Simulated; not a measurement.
Space group R-3c:H (No. 167). a = 4.793 Å, b = 4.793 Å, c = 15.463 Å, α = 90.00°, β = 90.00°, γ = 120.00°
```json
{"atom": "Sc", "site": "6b", "symmetry": "-3.", "x": "0.0000", "y": "0.0000", "z": "0.5000"}
{"atom": "B", "site": "6a", "symmetry": "32", "x": "0.3333", "y": "0.6667", "z": "0.4167"}
{"atom": "O", "site": "18e", "symmetry": ".2", "x": "0.0440", "y": "0.6667", "z": "0.4167"}
```

Equation of state of this ScBO₃ structure (not necessarily the ground state), with shape and atoms relaxed at each volume where symmetry leaves them free. Method: DFT PBE, scalar-relativistic, plane waves, PAW.

Settings: cutoff 420 eV, Γ-centred mesh 6×6×6 on the computed 10-atom cell, Gaussian smearing of 0.02 eV; no spin polarisation.

```csv
V (Å³/atom),E − E(largest V) (meV/atom),P (GPa),gap on mesh (eV)
9.022,47.47,25.78,4.63
9.330,5.88,17.77,4.54
9.637,-21.47,10.92,4.42
9.945,-36.62,5.05,4.30
10.253,-41.37,0.02,4.17
10.560,-37.26,-4.28,4.04
10.868,-25.53,-7.93,3.90
11.278,0.00,-11.91,3.71
```

Q: Fit a third-order Birch–Murnaghan equation to E(V).

A: V0 = 10.26 Å³/atom, B0 = 154 GPa, B0' = 4.2.

Cost: 8 runs of about 5.7 core-minutes in all, on Arm Neoverse V2 (shared hosts).